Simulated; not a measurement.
TiO:

```
CELL_PARAMETERS angstrom
3.03100 0.00000 0.00000
-1.51550 2.62492 0.00000
0.00000 0.00000 3.23770
ATOMIC_POSITIONS crystal
Ti 0.66667 0.33333 0.00000
O 0.00000 0.00000 0.50000
```

| Item | Value |
| --- | --- |
| Program | unnamed code |
| Task | relaxation of cell and atoms |
| Functional | BLYP |
| Potentials or basis | built-in PAW |
| Cutoff | 420 eV (not typed: the program's choice for these potentials) |
| k mesh | 10 × 10 × 8 |
| Occupations | fermi-dirac, width 0.05 eV |
| Spin | no spin polarisation |

At the start: volume 12.88 Å³/atom.

Problem. Where does the relaxation end?

Solution. It ends after 10 steps and the volume is 10.11 Å³/atom (-21.5 %); space group P-6m2 (No. 187, to 0.05 Å).

The path:
```csv
step,energy change (eV),largest force (eV/Å),volume (Å³)
1,0.0000,0.0000,25.76
2,-0.4779,0.0000,23.23
3,-0.7271,0.0000,20.98
4,-0.7473,0.0000,20.11
5,-0.7482,0.0000,20.22
6,-0.7483,0.0000,20.31
7,-0.7484,0.0000,20.29
8,-0.7399,0.0000,20.29
9,-0.7404,0.0000,20.22
10,-0.7400,0.0000,20.22
```

Final structure:
```
Ti O
1.0
     2.85733    0.00000    0.00000
    -1.42867    2.47452    0.00000
     0.00000    0.00000    2.85986
Ti O
1 1
Direct
  0.66667 0.33333 0.00000
  0.00000 0.00000 0.50000
```

Caveat: the volume moved by over 15 %; the plane-wave basis is chosen anew once the cell has moved, so the energies of steps on either side of that aren't comparable; the pressure holds a Pulay correction of +0.8 GPa for the finite cutoff; the volume moved by -22 % from the deposited cell, more than functionals usually miss; the PAW data sets come from PBE, with cores solved anew for the run's functional, which leaves a small shift of forces and pressure.

A run of the BLYP cell relaxation behind this (2 atoms in its input) needed 7.4 s on 2 threads of Intel Xeon 6975P-C (Granite Rapids), with a peak memory of 0.39 GiB. The command was `dft run input.yaml --threads 2 --pin off --max-ram 5632MiB --backend cpu --events-out ev --progress --plain --runs-dir out`. The host was shared, and the program was a development build.
